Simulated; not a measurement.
B2W: the change of energy above lowest point with volume scale

Free energy against uniform scaling of the volume at fixed shape and fractions; periodic cell, basis, potentials, k mesh and filling as listed. The results are calculated, by an electronic-structure code.

The cell before it is scaled or strained (space group P6/mmm, No. 191):
```
cell vectors (Å)
   3.0300     0.0000     0.0000
  -1.5150     2.6241     0.0000
   0.0000     0.0000     3.0601
atoms (fractions of the cell vectors)
B   0.33333  0.66667  0.50000
B   0.66667  0.33333  0.50000
W   0.00000  0.00000  0.00000
```

Settings of every row: functional PBE; dispersion none; potentials PAW; wave cutoff 435.38 eV; density cutoff 1741.5 eV; k mesh 9x9x8; k shift 0x0x0; occupations fermi dirac; smearing width 0.1 eV; spin none.

Limits: coarse k mesh, up to 40 meV an atom off; minimum outside the range; no spin-orbit coupling, which can matter with elements this heavy.

```csv
row,volume scale,V (Å³/atom),energy above lowest point (meV/atom)
1,0.9406,7.629,206.9
2,0.9703,7.869,?
3,1,8.11,62.2
4,1.0297,8.351,22.2
5,1.0594,8.592,0
```

Question: what energy above lowest point should row 2 give?

Worked fit of energy above lowest point. Take u = (V_r/V)^(2/3) − 1 with V_r = 8.2305 Å³ an atom, which is twice the finite (Eulerian) strain; such expansions in the strain, on which the Birch-Murnaghan equation of state is built, carry the rest volume and the bulk modulus. The shown rows have u = 0.0519, 0.00988, -0.00964, -0.02825. Least squares give energy above lowest point = 39.8 + 2046.7 × u + 22600 × u² meV/atom; a straight line predicts inner rows, each left out in turn, worse (root mean square 22 against 0.069 meV/atom). All shown rows lie on it to the printed digit. The withheld row has u = 0.0304, so the fit gives 39.8 + 2046.7 × (0.0304) + 22600 × (0.0304)² = 122.9 meV/atom.

The calculation gave 122.8 meV/atom. The fit lies 0.1 meV/atom (0.048 % of the column's range) above it, one unit of the last digit.

Timing: 5 timed runs behind this (inputs of 3 atoms) took 1 to 1.1 s of wall time each (median 1 s), on one thread of Arm Neoverse V1. The hosts were shared, and the program was a development build.
